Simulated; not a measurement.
CsPb₂Cl₅: field gradients at two levels of theory

Cell: a Materials Project structure (computed, not necessarily an observed phase).

Space group I4/mcm (No. 140); a = 8.1559, c = 14.9952 Å.

```csv
site,Wyckoff,site symmetry,x,y,z
Cs,4a,422,0.0000,0.0000,0.2500
Pb,8h,m.2m,0.8335,0.3335,0.5000
Cl7,4c,4/m..,0.0000,0.0000,0.0000
Cl9,16l,..m,0.1544,0.3456,0.6236
```

One atom of each set is listed; the run and its k-mesh use a cell of 16 atoms with edges of 9.46, 9.46, 9.46 Å.

First run. The numbers come from a DFT calculation (PBE, plane waves and PAW, scalar-relativistic, 420 eV cutoff, Γ-centred 5×5×5 k-points, Fermi–Dirac smearing 0.02 eV).

```csv
site,V_zz (10²¹ V/m²),η
Cs,-0.48,0.00
Pb,15.49,0.88
Cl7,-8.01,0.00
Cl9,4.03,0.50
```

Second run. The same atoms and settings, except that the functional is r2SCAN and the cutoff is 500 eV.

Problem. What does the second run give?

Solution. 

| site | V_zz | η | change of V_zz |
| --- | --- | --- | --- |
| Cs | -0.18 | 0.00 | +0.30 |
| Pb | 15.84 | 0.88 | +0.35 |
| Cl7 | -7.38 | 0.00 | +0.63 |
| Cl9 | 3.98 | 0.46 | -0.05 |

The largest change of V_zz is on Cl7, from -8.01 to -7.38. In per cent, |V_zz| changes by +2 on Pb, -8 to -1 on Cl (all sites that start above 0.5).

Spin–orbit coupling is left out, which by the program's warning shifts gradients at and beside Pb by some per cent, and by up to a factor of two.

Run times: of two timed runs behind this (inputs of 16 atoms), the shorter took 93 s of wall time and the longer 3.5 min, on one thread of Arm Neoverse V1. Launch command: `dft run input.yaml --threads 1 --pin off --max-ram 2560MiB --backend cpu --events-out ev --progress --plain --runs-dir out`. The hosts were shared with other jobs. The program was a development build.
